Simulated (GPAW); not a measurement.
The system is BaTiO3.

```
CELL_PARAMETERS angstrom
3.99980 0.00000 0.00000
0.00000 3.99980 0.00000
0.00000 0.00000 4.01800
ATOMIC_POSITIONS crystal
Ba 0.00000 0.00000 0.00000
Ti 0.50000 0.50000 0.49000
O 0.00000 0.50000 0.51700
O 0.50000 0.00000 0.51700
O 0.50000 0.50000 0.01900
```

| Item | Value |
| --- | --- |
| Program | GPAW 26.7.0 |
| Task | relaxation of cell and atoms |
| Functional | AM05 |
| Potentials or basis | PAW data sets generated in the run's folder for this functional |
| Cutoff | 800 eV |
| Basis | pw |
| k mesh | 4 × 4 × 4 |
| Occupations | fermi-dirac, width 0.05 eV |
| Spin | no spin polarisation |

At the start: pressure -1.7 GPa; volume 12.86 Å³/atom.

Where does the relaxation end?

Over 14 steps the energy falls by 4.2 meV/atom and the volume is 12.89 Å³/atom (+0.3 %); space group P4mm (No. 99, to 0.05 Å).

Step by step:
```tsv
step	energy change (eV)	largest force (eV/Å)	pressure (GPa)	volume (Å³)
1	0.0000	0.3629	-1.67	64.28
2	-0.0032	0.3030	-1.35	64.21
3	-0.0095	0.1425	0.66	63.81
4	-0.0107	0.0373	0.12	63.91
5	-0.0112	0.0391	0.12	63.92
6	-0.0176	0.1061	0.57	63.95
7	-0.0181	0.0834	0.69	63.97
8	-0.0191	0.0441	0.73	64.07
9	-0.0200	0.0168	0.55	64.22
10	-0.0203	0.0272	0.28	64.34
11	-0.0205	0.0355	0.15	64.38
12	-0.0207	0.0297	0.02	64.43
13	-0.0208	0.0137	-0.03	64.46
14	-0.0208	0.0024	-0.02	64.47
```

Final structure:
```
Ba Ti O
1.0
     3.96477    0.00000    0.00000
     0.00000    3.96477    0.00000
     0.00000    0.00000    4.10101
Ba Ti O
1 1 3
Direct
  0.00000 0.00000 0.99547
  0.50000 0.50000 0.47810
  0.00000 0.50000 0.51848
  0.50000 0.00000 0.51848
  0.50000 0.50000 0.03264
```

Caveat: the k mesh is coarse; the real-space grid changes only in steps as the cell moves.

The AM05 cell relaxation behind this (5 atoms in its input) took 11 min on one thread of Arm Neoverse V1. The host was shared with other jobs.
